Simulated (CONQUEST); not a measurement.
# SnP (I4mm) in CONQUEST: single point with PBEsol

Aim: the single point of SnP with PBEsol.

All numbers are computed with CONQUEST 1.3; they aren't measurements. Logs are shortened: lines on timing, memory, paths and dates and some standing lists are left out, and cuts for length are marked.

## (1) The undisturbed crystal

The structure is tetragonal, space group I4mm (No. 107). The conventional cell has a = 3.841 Å, b = 3.841 Å, c = 6.070 Å, α = 90.00°, β = 90.00°, γ = 90.00°. Sn (site symmetry 4mm) is surrounded by 5 P at 2.61 to 2.75 Å. P (site symmetry 4mm) is surrounded by 5 Sn at 2.61 to 2.75 Å.

The cell comes from a database or a generator and needn't be the stable form of this composition.

## (2) Single point, PBEsol (atoms moved at random, drawn with an rms of 0.02 Å)

Input file Conquest_input:

```
IO.Title SnP
IO.Coordinates coords.dat
IO.FractionalAtomicCoords F
IO.Iprint 2
IO.Iprint_init 1
General.NumberOfSpecies 2
General.PseudopotentialType hamann
AtomMove.TypeOfRun static
AtomMove.FullStress T
Grid.GridCutoff 80
DM.SolutionMethod diagon
Diag.MPMesh T
Diag.GammaCentred T
Diag.MPMeshX 6
Diag.MPMeshY 6
Diag.MPMeshZ 4
Diag.kT 0.00183747
minE.SCTolerance 1e-6
Diag.SmearingType 1
Diag.MPOrder 1
SC.MaxIters 100
IO.AtomChargeOutput T
IO.DumpChargeDensity T
IO.DumpTotPot T
%block ChemicalSpeciesLabel
1 118.710 Sn
2 30.970 P
%endblock
```

Input file coords.dat:

```
    7.2578419533     0.0000000000     0.0000000000
    0.0000000000     7.2578419533     0.0000000000
    0.0000000000     0.0000000000    11.4707929403
4
  3.6153705857   3.6532129736   5.7721144784 1 T T T
  7.2442915623   0.0242919970   0.0367180082 1 T T T
  0.0171974565   7.2567714216   6.5316128851 2 T T T
  3.6461184331   3.6278504449   0.7962164150 2 T T T
```

Potentials or basis: PseudoDojo NC PBEsol, DZ, grid cutoff 80 Ha.

Launch:

```
> Conquest
```

Standard output:

```text
Simulation cell dimensions:     7.2578 a0 x     7.2578 a0 x    11.4708 a0

      Atomic coordinates (a0)
         Atom         X         Y         Z  Species
            1    3.6154    3.6532    5.7721        1
            2    7.2443    0.0243    0.0367        1
            3    0.0172    7.2568    6.5316        2
            4    3.6461    3.6279    0.7962        2

         Monkhorst-Pack mesh:   6 x   6 x   4 gamma-centred
        This calculation includes non-local pseudopotentials,
         with a maximum core radius of      7.49378415

    Job title: SnP
    Job to be run: static calculation

    Ground state search:
      Support functions represented with PAO basis
      1:1 PAO to SF mapping
      Non-spin-polarised electrons
      Solving for the K matrix using diagonalisation
      Using order  1 Methfessel-Paxton smearing

    Integration grid size:     32 x   32 x   48

    Integration grid spacing:  0.227 a0 x 0.227 a0 x 0.239 a0

    Number of species:  2
    --------------------------------------------------------
    |   #  mass (au)  Charge (e)  SF Rad (a0)  NSF  Label  |
    --------------------------------------------------------
    |   1    118.710      14.000        7.886   13  Sn     |
    |   2     30.970       5.000        7.169    8  P      |
    --------------------------------------------------------
          SCF tolerance:                 0.00000100
          SCF iterations:               100

    LibXC version:  6. 2. 2
    Using the GGA functional Perdew, Burke & Ernzerhof SOL
    Using the GGA functional Perdew, Burke & Ernzerhof SOL

           radial cut-off to be used is taken to be max PAO cut-off radius for this species:    7.493784

           greatest ang. mom. for making density from PAOs:  2

           radial cut-off to be used is taken to be max PAO cut-off radius for this species:    6.725484

           greatest ang. mom. for making density from PAOs:  1
    Minimum blocs/proc is      768. Maximum blocs/proc is      768
    set_atom_dens: In set_atomic_density, electrons :      38.000000000000
 matrix_size & matrix_size_padH =           42          42

    Screened ion int: energy:    -128.028972491712 Ha

    new_SC_potl: Starting.  Tolerance:  0.10000E-05

    PulayMixSC: Starting Pulay mixing, A_up =  0.500 A_dn =  0.500
    PulayMixSC: Spin non-polarised calculation.
          Harris-Foulkes Energy            :      -171.035718422012621 Ha
          GroundState Energy (kT --> 0)    :      -171.035709169448694 Ha
          Free Energy (E-TS)               :      -171.035704543166702 Ha
          DFT Total Energy                 :      -171.003866449926193 Ha
          Total number of electrons        :        38.000000000000121
    PulayMixSC: Pulay iteration     1 residual:              0.17044E-02
          Harris-Foulkes Energy            :      -171.021698830922787 Ha
          GroundState Energy (kT --> 0)    :      -171.021697074047893 Ha
          Free Energy (E-TS)               :      -171.021696195610446 Ha
          DFT Total Energy                 :      -171.020593449193086 Ha
          Total number of electrons        :        38.000017093025257
    PulayMixSC: Pulay iteration     2 residual:              0.56325E-03
          Harris-Foulkes Energy            :      -171.021141723267249 Ha
          GroundState Energy (kT --> 0)    :      -171.021155697304863 Ha
          Free Energy (E-TS)               :      -171.021162684323656 Ha
          DFT Total Energy                 :      -171.021083767824052 Ha
          Total number of electrons        :        38.000024906125191
    PulayMixSC: Pulay iteration     3 residual:              0.23973E-03
          Harris-Foulkes Energy            :      -171.021094199740389 Ha
          GroundState Energy (kT --> 0)    :      -171.021110295014239 Ha
          Free Energy (E-TS)               :      -171.021118342651164 Ha
          DFT Total Energy                 :      -171.021092406130236 Ha
          Total number of electrons        :        38.000034079687126
    PulayMixSC: Pulay iteration     4 residual:              0.22039E-04
          Harris-Foulkes Energy            :      -171.021093604797898 Ha
          GroundState Energy (kT --> 0)    :      -171.021109342811201 Ha
          Free Energy (E-TS)               :      -171.021117211817852 Ha
          DFT Total Energy                 :      -171.021093538763523 Ha
          Total number of electrons        :        38.000033257765011
    PulayMixSC: Pulay iteration     5 residual:              0.40859E-05
          Harris-Foulkes Energy            :      -171.021094066023807 Ha
          GroundState Energy (kT --> 0)    :      -171.021109775603151 Ha
          Free Energy (E-TS)               :      -171.021117630392808 Ha
          DFT Total Energy                 :      -171.021094063735291 Ha
          Total number of electrons        :        38.000032823371150
    PulayMixSC: Pulay iteration     6 residual:              0.57320E-06
    PulayMixSC: Reached SCF tolerance of  0.57320E-06 after      6 iterations
      | Number of electrons      =        38.000033
      |* band energy as 2Tr[K.H] =       -25.497088001393756 Ha
      |  screened ion-ion energy =      -128.028972491711841 Ha
      |  Ha correction           =         0.674170165593608 Ha
      |  XC correction           =       -18.169197859200271 Ha
      | GS Energy with kT -> 0   =      -171.021109775603151 Ha
      | Free Energy as E-TS      =      -171.021117630392808 Ha
      |* Harris-Foulkes energy   =      -171.021094066023807 Ha
      |* DFT total energy        =      -171.021094063735291 Ha
      |  estimated accuracy      =        -0.000000002288516 Ha

    force: Forces on atoms (Ha/a0)
    force:  Atom   X              Y              Z
    force:     1   0.0015646304  -0.0012732835   0.0014261161
    force:     2   0.0015646304  -0.0012732835   0.0014261161
    force:     3  -0.0014176383   0.0013171898  -0.0015974608
    force:     4  -0.0014176383   0.0013171898  -0.0015974608

    force: Maximum force :        0.00159746(Ha/a0) on atom         3 in z direction
    force: Force Residual:        0.00248995 Ha/a0
    force: Total stress:         -2.73963085     0.02727064     0.01545241 GPa
                             0.02727063    -2.82940995    -0.00420047
                             0.01545243    -0.00420049    -2.03647052
    force: Average pressure:      2.53517044 GPa

    force: Finished force
    get_E_and_F: Change in energy during last step of electronic optimisation: -0.46123E-06

    BIBLIOGRAPHY: Please consider citing the following references in the conquest.bib file

    CONQUEST:         Bowler2002pt, Miyazaki2004, Nakata2020
    Basis:            Bowler2019
    DM:               Bowler:2006xr
    Pseudopotentials: Hamann2013, Bowler2019
    XC references from LibXC:
```

Run time: 17 s. Hardware: 1 thread of Intel Xeon Platinum 8488C (Sapphire Rapids), shared host; peak memory 0.29 GiB.

What came out:

```
Free energy            : -4653.7217 eV
Pressure               : 2.5 GPa
Largest force          : 0.129 eV/Å
Band gap on the k mesh : none (metal or under the smearing width)
Mulliken charges       : Sn +0.62; P -0.62 e
```

Forces on the atoms (eV/Å):
```
Sn   0.080 -0.065  0.073
Sn   0.080 -0.065  0.073
P   -0.073  0.068 -0.082
P   -0.073  0.068 -0.082
```

Caveat: the atomic basis is small; Mulliken charges move with the basis; the basis of atomic orbitals isn't converged, which shifts pressures, moduli and gaps.

## (3) For comparison

An earlier run on the cell as given: functional PBE; potentials or basis PseudoDojo NC PBE, DZP, grid cutoff 120 Ha; k mesh 7 × 7 × 5; occupations fermi-dirac, width 0.05 eV; no spin polarisation.

- Pressure: 2.5 GPa
- Largest force: 0.166 eV/Å
- Band gap on the k mesh: none (metal or under the smearing width)
- Mulliken charges: Sn +0.69; P -0.69 e
